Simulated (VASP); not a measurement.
# TiNi (P2_1/m) in VASP: further runs, part 2 of 3

VASP 6.6.1.

### Step 3. Relaxation of cell and atoms, PBEsol

This run uses another cell than the first one, of 13.25 Å³/atom, 0.969 times its volume.

INCAR

```
SYSTEM = TiNi
PREC = Accurate
ENCUT = 600
EDIFF = 1E-7
ISMEAR = 1
SIGMA = 0.1
LREAL = .FALSE.
LASPH = .TRUE.
NELM = 80
ALGO = Normal
ISIF = 3
LWAVE = .FALSE.
LCHARG = .FALSE.
GGA = PS
IBRION = 2
NSW = 90
EDIFFG = -0.005
KPAR = 2
```

KPOINTS

```
regular mesh
0
G
  14 10 8
  0 0 0
```

POSCAR

```
TiNi                                    
1.0
    2.8852629276      0.0000000000     -0.1020247945
    0.0000000000      3.9832439410      0.0000000000
   -0.8066565019      0.0000000000      4.6415980878
  Ti              Ni            
     2     2
Direct
     0.3884455750543066    0.7500000000000000    0.7156792797610091
     0.6115544249456936    0.2500000000000000    0.2843207202389910
     0.9387047313473382    0.2500000000000000    0.8291730923886732
     0.0612952686526615    0.7500000000000000    0.1708269076113264
```

Potentials or basis: VASP PAW PBE potentials, release 64 (Ti_sv, Ni).

The run is started by

```
cat potpaw_PBE.64/Ti_sv/POTCAR potpaw_PBE.64/Ni/POTCAR > POTCAR
mpirun -np 2 vasp_std > vasp.out
```

OUTCAR:

```text
SYSTEM = TiNi
   PREC = Accurate
   ENCUT = 600
   EDIFF = 1E-7
   ISMEAR = 1
   LREAL = .FALSE.
   LASPH = .TRUE.
   NELM = 80
   ISIF = 3
   GGA = PS
   IBRION = 2
   NSW = 90
   EDIFFG = -0.005

 ion  position               nearest neighbor table
   1  0.388  0.750  0.716-   3 2.49   3 2.49   4 2.51   3 2.54   3 2.54   4 2.55   4 2.58
   2  0.612  0.250  0.284-   4 2.49   4 2.49   3 2.51   4 2.54   4 2.54   3 2.55   3 2.58
   3  0.939  0.250  0.829-   1 2.49   1 2.49   2 2.51   1 2.54   1 2.54   4 2.54   4 2.54   2 2.55
                             2 2.58
   4  0.061  0.750  0.171-   2 2.49   2 2.49   1 2.51   2 2.54   2 2.54   3 2.54   3 2.54   1 2.55
                             1 2.58

  LATTYP: Found a simple monoclinic cell.
 ALAT       =     2.8870661960
 B/A-ratio  =     1.3796856984
 C/A-ratio  =     1.6318193573
 COS(beta)  =    -0.2059318605

  Lattice vectors:

 A1 = (   2.8852629276,   0.0000000000,  -0.1020247945)
 A2 = (   0.0000000000,   3.9832439410,   0.0000000000)
 A3 = (  -0.8066565019,   0.0000000000,   4.6415980878)

Analysis of symmetry for initial positions (statically):
=====================================================================
 Subroutine PRICEL returns:
 Original cell was already a primitive cell.

 Routine SETGRP: Setting up the symmetry group for a
 simple monoclinic supercell.

 Subroutine GETGRP returns: Found  4 space group operations
 (whereof  2 operations were pure point group operations)
 out of a pool of  4 trial point group operations.

The static configuration has the point symmetry S_2 .
 The point group associated with its full space group is C_2h.

Analysis of symmetry for dynamics (positions and initial velocities):
=====================================================================
[... 149 lines left out ...]
  energy-cutoff  :      600.00
  volume of cell :       53.02
 maximum number of plane-waves:      1794
   NGX = 11   NGY = 15   NGZ = 19

--------------------------------------- Ionic step        1  -------------------------------------------

 number of electron      43.9999979 magnetization

 Free energy of the ion-electron system (eV)
  ---------------------------------------------------
  ext. energy  EPLUGINS =         0.00000000
  ---------------------------------------------------
  free energy    TOTEN  =       -30.59325076 eV

  energy without entropy =      -30.59437274  energy(sigma->0) =      -30.59362475

------------------------ aborting loop because EDIFF is reached ----------------------------------------

  FORCE on cell =-STRESS in cart. coord.  units (eV):
  Direction    XX          YY          ZZ          XY          YZ          ZX
  --------------------------------------------------------------------------------------
  -------------------------------------------------------------------------------------
  Total        0.0316177     -0.0143426      0.0082747      0.0000000      0.0000000     -0.0213264
  in kB        0.9554939     -0.4334376      0.2500647      0.0000000      0.0000000     -0.6444896
  external PRESSURE =       0.2573737 kB  Pullay stress =       0.0000000 kB
[... 95 lines left out ...]
  FREE ENERGIE OF THE ION-ELECTRON SYSTEM (eV)
  ---------------------------------------------------
  free  energy   TOTEN  =       -30.5932797103 eV

  energy  without entropy=      -30.5943786123  energy(sigma->0) =      -30.59364601

[... ionic steps 4 to 9 ...]

--------------------------------------- Ionic step       10  -------------------------------------------

 number of electron      43.9999978 magnetization

------------------------ aborting loop because EDIFF is reached ----------------------------------------
[... 71 lines left out ...]
--------------------------------------- Ionic step       12  -------------------------------------------

 number of electron      43.9999978 magnetization

 Free energy of the ion-electron system (eV)
  ---------------------------------------------------
  ext. energy  EPLUGINS =         0.00000000
  ---------------------------------------------------
  free energy    TOTEN  =       -30.59332163 eV

  energy without entropy =      -30.59443073  energy(sigma->0) =      -30.59369133

 E-fermi :   9.4479     XC(G=0): -12.6672

 val. band max:        9.4466791309   @ k =   0.0714   0.1000  -0.0000
 cond. band min:       9.4479470978   @ k =   0.0714   0.0000   0.3750
 fundamental gap:      0.0012679669
 Fermi energy:         9.4478508290

 k-point     1 :       0.0000    0.0000    0.0000
  band No.  band energies     occupation
      1     -47.3474      2.00000
      2     -47.3032      2.00000
      3     -23.7714      2.00000
      4     -23.7386      2.00000
      5     -23.6122      2.00000
      6     -23.5428      2.00000
[... 685 lines left out ...]
     25      10.3258     -0.00000
     26      10.8712     -0.00000

 [... further k-points ...]
[... 5 lines left out ...]
  --------------------------------------------------------------------------------------
  -------------------------------------------------------------------------------------
  Total        0.0067263      0.0165759      0.0112722      0.0000000      0.0000000     -0.0063840
  in kB        0.2032245      0.5008154      0.3405723      0.0000000      0.0000000     -0.1928834
  external PRESSURE =       0.3482041 kB  Pullay stress =       0.0000000 kB
[... 19 lines left out ...]
  FREE ENERGIE OF THE ION-ELECTRON SYSTEM (eV)
  ---------------------------------------------------
  free  energy   TOTEN  =       -30.5933216312 eV

  energy  without entropy=      -30.5944307271  energy(sigma->0) =      -30.59369133

 reached required accuracy - stopping structural energy minimisation
```

OSZICAR:

```text
N       E                     dE             d eps       ncg     rms          rms(c)
DAV:   1     0.439891824024E+03    0.43989E+03   -0.24198E+04 18112   0.251E+03
DAV:   2     0.142004916194E+02   -0.42569E+03   -0.42090E+03 18100   0.566E+02
DAV:   3    -0.315845518950E+02   -0.45785E+02   -0.44953E+02 30592   0.177E+02
DAV:   4    -0.357188897786E+02   -0.41343E+01   -0.40880E+01 27212   0.445E+01
[... 95 lines left out ...]
DAV:   3    -0.305933404384E+02    0.33017E-04   -0.45483E-04 25468   0.275E-01    0.369E-02
DAV:   4    -0.305933228227E+02    0.17616E-04   -0.60341E-05 30826   0.103E-01    0.994E-03
DAV:   5    -0.305933216719E+02    0.11508E-05   -0.67456E-06 25472   0.267E-02    0.318E-03
DAV:   6    -0.305933216533E+02    0.18616E-07   -0.11351E-06 23362   0.125E-02    0.176E-03
DAV:   7    -0.305933216312E+02    0.22036E-07   -0.77786E-08 10498   0.348E-03
  12 F= -.30593322E+02 E0= -.30593691E+02  d E =-.272607E-04
```

CONTCAR:

```text
TiNi
   1.00000000000000
     2.8883563226239013    0.0000000000000000   -0.1050401685672658
     0.0000000000000000    3.9787766566970970    0.0000000000000000
    -0.8122903212412441    0.0000000000000000    4.6438753577783691
  Ti              Ni
     2     2
Direct
     0.3883138010068551    0.7500000000000000    0.7157305622065874
     0.6116861989931448    0.2500000000000000    0.2842694377934128
     0.9379643241313950    0.2500000000000000    0.8291381110163160
     0.0620356758686050    0.7500000000000000    0.1708618889836841

  0.00000000E+00  0.00000000E+00  0.00000000E+00
  0.00000000E+00  0.00000000E+00  0.00000000E+00
  0.00000000E+00  0.00000000E+00  0.00000000E+00
  0.00000000E+00  0.00000000E+00  0.00000000E+00
```

It took 11 min on 2 MPI ranks of Intel Xeon 6975P-C (Granite Rapids), shared host; peak memory 0.6 GiB.

What came out:

```
Free energy                            : -30.5933 eV
Relaxed volume                         : 13.26 Å³/atom
Relaxed cell                           : a = 2.890 Å, b = 3.979 Å, c = 4.714 Å, α = 90.00°, β = 102.00°, γ = 90.00°
Space group after relaxing (to 0.05 Å) : P2_1/m (No. 11)
Energy gained by relaxing              : 0.0 meV/atom
Ionic steps                            : 12
Pressure after relaxing                : 0.0 GPa
Largest force after relaxing           : 0.005 eV/Å
Band gap on the k mesh                 : none (metal or under the smearing width)
```

Forces on the atoms (eV/Å):
```
Ti  -0.004  0.000 -0.003
Ti   0.004  0.000  0.003
Ni  -0.002  0.000 -0.001
Ni   0.002  0.000  0.001
```

Final structure:
```yaml
crystal:
  lattice:
    - [2.88836, 0.00000, -0.10504]
    - [0.00000, 3.97878, 0.00000]
    - [-0.81229, 0.00000, 4.64388]
  atoms:
    - { symbol: Ti, position: [0.38831, 0.75000, 0.71573] }
    - { symbol: Ti, position: [0.61169, 0.25000, 0.28427] }
    - { symbol: Ni, position: [0.93796, 0.25000, 0.82914] }
    - { symbol: Ni, position: [0.06204, 0.75000, 0.17086] }
```

Levels at points of the mesh, in eV from the Fermi level:
```
           k point  band 19  band 20  band 21  band 22  band 23  band 24  band 25  band 26
(0.00, 0.00, 0.00)    -1.70    -1.66    -0.50     0.18     0.43     0.49     1.62     1.89
(0.50, 0.00, 0.00)    -1.47    -1.30    -1.18    -0.60    -0.13     0.56     1.16     1.41
(0.00, 0.50, 0.00)    -1.68    -1.68    -0.71    -0.71     0.50     0.50     1.19     1.19
(0.50, 0.50, 0.00)    -0.95    -0.95    -0.55    -0.55    -0.16    -0.16     0.85     0.85
(0.00, 0.00, 0.50)    -1.86    -1.77    -0.73     0.12     0.17     0.66     0.69     1.58
(0.50, 0.00, 0.50)    -1.47    -1.24    -0.94    -0.48     0.04     0.78     1.00     1.76
(0.00, 0.50, 0.50)    -1.76    -1.76    -1.20    -1.20     0.28     0.28     1.41     1.41
(0.50, 0.50, 0.50)    -0.82    -0.82    -0.05    -0.05     0.32     0.32     0.62     0.62
```

Caveat: the PAW data sets were made with another functional, which shifts forces and pressure a little.

(Continued in part 3 of 3.)
